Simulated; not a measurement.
## Relaxing Li3Au

Method: DFT PBE, scalar-relativistic, plane waves, PAW. Cutoff 420 eV, Γ-centred k mesh, Gaussian smearing, no spin polarisation in the final step.

This is the end of a relaxation of cell and atoms.

```
Li Au
1.0
     0.00000    3.14811    3.14811
     3.14811    0.00000    3.14811
     3.14811    3.14811    0.00000
Li Au
3 1
Direct
  0.25000 0.25000 0.25000
  0.75000 0.75000 0.75000
  0.50000 0.50000 0.50000
  0.00000 0.00000 0.00000
```

The zero of energy is the elements' standard structures at the same level; no fitted shifts are applied.

Problem. What space group does it have?

Solution. Fm-3m (No. 225). Conventional cell: a = 6.296 Å. Li on Wyckoff site c (2 atoms of the primitive cell) has 4 Au at 2.73 Å, 4 Li at 2.73 Å and 6 Li at 3.15 Å; Li on Wyckoff site b (1 atom of the primitive cell) is coordinated by 8 Li at 2.73 Å and 6 Au at 3.15 Å; Au is coordinated by 8 Li at 2.73 Å and 6 Li at 3.15 Å.

Problem. How far does it lie from the elements in energy?

Solution. -0.41 eV/atom.

Problem. Is it a metal?

Solution. Yes, bands cross the Fermi level on the 12×12×12 mesh.

The final run used a 12×12×12 mesh on its 4-atom cell and 0.10 eV smearing. For metals, differences of a few meV/atom aren't resolved. Spin–orbit coupling is left out.

Cost: 2 runs of about 0.39 core-minutes in all, on Intel Xeon Platinum 8259CL (Skylake/Cascade Lake) (shared hosts).